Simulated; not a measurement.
TaRu: the effect of functional

The system is TaRu.

```
Ta Ru
1.0
     1.67589   -2.37243    0.00000
     1.67589    2.37243    0.00000
     0.00000    0.00000    4.21720
Ta Ru
1 1
Direct
  0.50000 0.50000 0.50000
  0.00000 0.00000 0.00000
```

The cell comes from a database or a generator and needn't be the stable form of this composition.

The cell isn't the ideal one: volume scaled by 1.04.

Alike in all runs:

* Program: an electronic-structure code
* Task: single point
* Potentials or basis: built-in PAW
* k mesh: 10 × 10 × 7
* Occupations: fermi-dirac, width 0.05 eV
* Spin: no spin polarisation

```csv
functional,cutoff,pressure (GPa)
LDA,420 eV (not typed: the program's choice for these potentials),-21.7
PBEsol,420 eV (not typed: the program's choice for these potentials),?
r2SCAN,500 eV (not typed: the program's choice for these potentials),-13.6
```

Q: What does the run with functional PBEsol give?

A: Pressure -16.8 GPa.

Caveats: the PAW data sets come from PBE, with cores solved anew for the run's functional, which leaves a small shift of forces and pressure.

Runs at the PBE level aren't shown here.

Wall times with 2 atoms in the input: PBEsol single point, 10 s; LDA single point, 15 s; r2SCAN single point, 22 s. They ran on 2 threads of Intel Xeon at 2.5 GHz (Skylake/Cascade Lake). The times give a sense of scale, and aren't a controlled comparison. The hosts were shared, and the program was a development build.
